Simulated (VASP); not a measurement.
Wanted: the native input for a VASP 6.6.1 run.

```
Task                   : single point
Functional             : PBE
Potentials or basis    : VASP PAW PBE potentials, release 64 (Mg, Si)
Cutoff                 : 520 eV
k mesh                 : 1 × 1 × 2, shifted
Occupations            : gaussian, width 0.1 eV
Spin                   : no spin polarisation
Dipole correction      : no
Further INCAR settings : ALGO = Normal; EDIFF = 1e-06; NBANDS = 10
```

The structure of MgSi lies in POSCAR:

```
MgSi
1.0
    2.2165970000     -4.0266750000      0.0000000000
    2.2165970000      4.0266750000      0.0000000000
    0.0000000000      0.0000000000      2.7043250000
Mg Si
1 1
Direct
    0.5000000000      0.5000000000      0.0000000000
    0.8357620000      0.1642380000      0.5000000000
```

The cell comes from a database or a generator and needn't be the stable form of this composition.

One way to write it, as run:

INCAR

```
SYSTEM = MgSi
PREC = Accurate
ENCUT = 520
EDIFF = 1E-6
ISMEAR = 0
SIGMA = 0.1
LREAL = .FALSE.
LASPH = .TRUE.
NELM = 100
ALGO = Normal
ISIF = 2
LWAVE = .FALSE.
LCHARG = .FALSE.
GGA = PE
NBANDS = 10
```

KPOINTS

```
Automatic mesh
0
Gamma
  1 1 2
  0.25 0.25 0.25
```

Potentials or basis: VASP PAW PBE potentials, release 64 (Mg, Si).

The run is started by

```console
$ cat potpaw_PBE.64/Mg/POTCAR potpaw_PBE.64/Si/POTCAR > POTCAR
$ mpirun -np 1 vasp_std > vasp.out
```

Results of the run:

| Property | Result |
| --- | --- |
| Pressure | -2.9 GPa |
| Largest force | 0.635 eV/Å |
| Band gap on the k mesh | 0.63 eV, direct |

Caveat: the k mesh is coarse (spacing up to 1.62 Å⁻¹), so the values aren't converged.

Wall time 7.1 s on 1 thread of Intel(R) Xeon(R) Platinum 8559C (Emerald Rapids), with other jobs on the host, peak memory 0.15 GiB.
